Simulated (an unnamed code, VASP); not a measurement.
## Two plane-wave programs on CdTe

```xyz
2
Lattice="0.0000 3.2050 3.2050 3.2050 0.0000 3.2050 3.2050 3.2050 0.0000" Properties=species:S:1:pos:R:3 pbc="T T T"
Te    4.8075    4.8075    4.8075
Cd    0.0000    0.0000    0.0000
```

Alike in both runs: task relaxation of cell and atoms; functional RPBE; k mesh 7 × 7 × 7; occupations fermi-dirac, width 0.05 eV; no spin polarisation.

|  | VASP | unnamed code |
| --- | --- | --- |
| version | VASP 6.6.1 | unnamed code |
| potentials or method | VASP PAW PBE potentials, release 64 (Te, Cd) | unnamed-code PAW |
| plane-wave cutoff (eV) | 600 | 420 |
| valence electrons in the cell | 18 | 36 |

The unnamed code gave:

```
relaxed volume (Å³/atom)                                     : 37.98
relaxed cell length with the largest relative difference (Å) : 4.754
energy change over the relaxation (meV/atom)                 : -82
```

What did VASP give for the same quantities?

Relaxed volume (Å³/atom): 37.95; relaxed cell length with the largest relative difference (Å): 4.753; energy change over the relaxation (meV/atom): -84.

The two sets of potentials don't hold the same shells in valence.

Caveats: the volume moved by over 15 %; spin-orbit coupling is left out, which moves the levels of the heavy elements; the volume moved by +15 % from the deposited cell, more than functionals usually miss; the PAW data sets were made with another functional, which shifts forces and pressure a little (VASP); odd divisions of the mesh miss points on the zone boundary, where band edges often lie, so the gap on the mesh can be too wide (unnamed code); the plane-wave basis is chosen anew once the cell has moved, so the energies of steps on either side of that aren't comparable (unnamed code); the PAW data sets come from PBE, with cores solved anew for the run's functional, which leaves a small shift of forces and pressure (unnamed code). Expect the measured gap to be larger: semilocal functionals such as RPBE lack the derivative discontinuity. Zero-point motion and thermal expansion aren't in these numbers.

Time and hardware:

|  | VASP | unnamed code |
| --- | --- | --- |
| wall time | not given | 8.1 s |
| run on | 1 core | 2 threads |
| processor | AMD EPYC 9R45 (Zen 5) | Intel Xeon at 2.7 GHz |
| launch command | `mpirun -np 1 vasp_std > vasp.out` | `dft run input.yaml --threads 2 --pin off --max-ram 5632MiB --backend cpu --events-out ev --progress --plain --runs-dir out` |

Each time is that of a single run on a host shared with other jobs, which can slow it. The unnamed code's time covers its whole relaxation, of 3 steps. The unnamed code was a development build. These times show the scale of the cost.
